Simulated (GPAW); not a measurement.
SiO2:

```
CELL_PARAMETERS angstrom
4.23317 0.00000 0.00000
0.00000 4.23317 0.00000
0.00000 0.00000 2.69349
ATOMIC_POSITIONS crystal
Si 0.00000 0.00000 0.00000
Si 0.50000 0.50000 0.50000
O 0.80684 0.19316 0.50000
O 0.30684 0.30684 0.00000
O 0.19316 0.80684 0.50000
O 0.69316 0.69316 0.00000
```

The cell comes from a database or a generator and needn't be the stable form of this composition.

Base run:

```yaml
Program: GPAW 26.7.0
Functional: LDA
Potentials_or_basis: the program's PAW data sets (release 1.2.1) made for this functional
Cutoff: 800 eV
Basis: pw
k_mesh: 5 × 5 × 8
Occupations: fermi-dirac, width 0.05 eV
Spin: no spin polarisation
```

Its results: band gap on the k mesh 5.04 eV, direct; pressure -10.0 GPa; largest force 0.037 eV/Å.

After a change of settings the same cell gave: band gap on the k mesh 5.02 eV, direct; pressure -2.8 GPa; largest force 0.060 eV/Å. Which change was it?
A. functional from LDA to PBE; potentials or basis from the program's PAW data sets (release 1.2.1) made for this functional to GPAW PAW data sets (gpaw-data 1.2.1)
B. functional from LDA to PBEsol; potentials or basis from the program's PAW data sets (release 1.2.1) made for this functional to PAW data sets generated in the run's folder for this functional
C. functional from LDA to r2SCAN; potentials or basis from the program's PAW data sets (release 1.2.1) made for this functional to GPAW PAW data sets (gpaw-data 1.2.1)

B.

Wall times with 6 atoms in the input: LDA band structure, 76 s; PBE band structure, 1.7 min; PBEsol band structure, 1.7 min; r2SCAN band structure, 4.1 min. They ran on one thread of Arm Neoverse V2 or Intel Xeon Platinum 8488C (Sapphire Rapids). Each time covers all that its run computed. The hosts were shared, so the times are rough.
